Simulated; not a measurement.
**LaRuSi (LaSiRu-type): other levels of theory at one geometry**

One table from this session's results is given with a row withheld; the runs are named, their logs left out.

Program: an electronic-structure code. Level of theory: DFT at several levels, plane waves, PAW. These are calculated values, not measurements.

## The starting structure

Symmetry: P4/nmm, No. 129, tetragonal system. Conventional cell: a = 4.253 Å, b = 4.253 Å, c = 7.181 Å, α = 90.00°, β = 90.00°, γ = 90.00°. Around La (site symmetry 4mm) lie 4 Ru at 3.11 Å and 5 Si at 3.20 to 3.46 Å. Around Si (site symmetry 4mm) lie 4 Ru at 2.44 Å and 5 La at 3.20 to 3.46 Å. Around Ru (site symmetry -4m2) lie 4 Si at 2.44 Å.

Coordinates:

```
CELL_PARAMETERS angstrom
4.25306 0.00000 0.00000
0.00000 4.25306 0.00000
0.00000 0.00000 7.18102
ATOMIC_POSITIONS crystal
La 0.50000 0.00000 0.68393
La 0.00000 0.50000 0.31607
Si 0.50000 0.00000 0.16540
Si 0.00000 0.50000 0.83460
Ru 0.00000 0.00000 0.00000
Ru 0.50000 0.50000 0.00000
```

This cell comes from an earlier session at PBE: 21.649 Å³/atom at -0.01 GPa, on a 8×8×4 mesh, a metal on this mesh.

Levels to run: PBE+SOC; r²SCAN; PBEsol; LDA. Hardware: 4 threads of Arm Neoverse V1, shared host.

The first run:

Contents of input.yaml:

```yaml
crystal:
  lattice:
    - [4.2530565164, 0.0, 0.0]
    - [0.0, 4.2530565164, 0.0]
    - [0.0, 0.0, 7.1810227172]
  atoms:
    - { symbol: La, position: [0.5, 0.0, 0.6839251089] }
    - { symbol: La, position: [0.0, 0.5, 0.3160748911] }
    - { symbol: Si, position: [0.5, 0.0, 0.1654047687] }
    - { symbol: Si, position: [0.0, 0.5, 0.8345952313] }
    - { symbol: Ru, position: [0.0, 0.0, 0.0] }
    - { symbol: Ru, position: [0.5, 0.5, 0.0] }
basis:
  ecutwfc: 420
  ecutrho_ratio: 4
kpoints:
  mp_grid: { grid: [8, 8, 4] }
hamiltonian:
  xc: pbe
scf:
  occupations: { method: gaussian, width: 0.05 }
output:
  forces: true
  stress: true
  eigenvalues: true
  populations: true
  hubbard: { sites: [{ species: La, l: f }] }
  dos: { projected: true, de: 0.02 }
  write_density: true
  write_potential: true
  elf: true
  volumetric_format: npy
magnetization:
  noncollinear: true
  spin_orbit: true
```

Command:

```
$ dft run input.yaml --threads 4 --pin off --max-ram 8192MiB --backend cpu --events-out ev --progress --plain --runs-dir out
```

Steps of the session up to this table: PBE+SOC; r²SCAN; PBEsol; LDA.

One of the session's tables, all rows but one given; the rest of the session is left out.

| level | pressure (GPa) |
| --- | --- |
| PBE | 0.0 |
| LDA | -6.5 |
| PBEsol | ? |
| PBE+SOC | 0.0 |
| r²SCAN | -1.2 |

**Question.** Estimate the row for PBEsol.

As computed: pressure (GPa): -4.0. In the column «pressure (GPa)» it lies between LDA (-6.5) and r²SCAN (-1.2).

The pressure runs from -6.5 GPa (LDA) to 0.0 GPa (PBE); a negative pressure means that level wants a smaller cell, a positive one a larger cell. Total energies of different levels have different zeros and can't be compared.

Wall times with 6 atoms in the input: PBEsol single point, 5.2 s; LDA single point, 5.5 s; r2SCAN single point, 13 s; PBE single point, 33 s; PBE single point with spin-orbit coupling, 73 s. They ran on 4 threads of Arm Neoverse V1. The times give a sense of scale, and aren't a controlled comparison. The machines were shared, so the times are rough. The program was a development build.
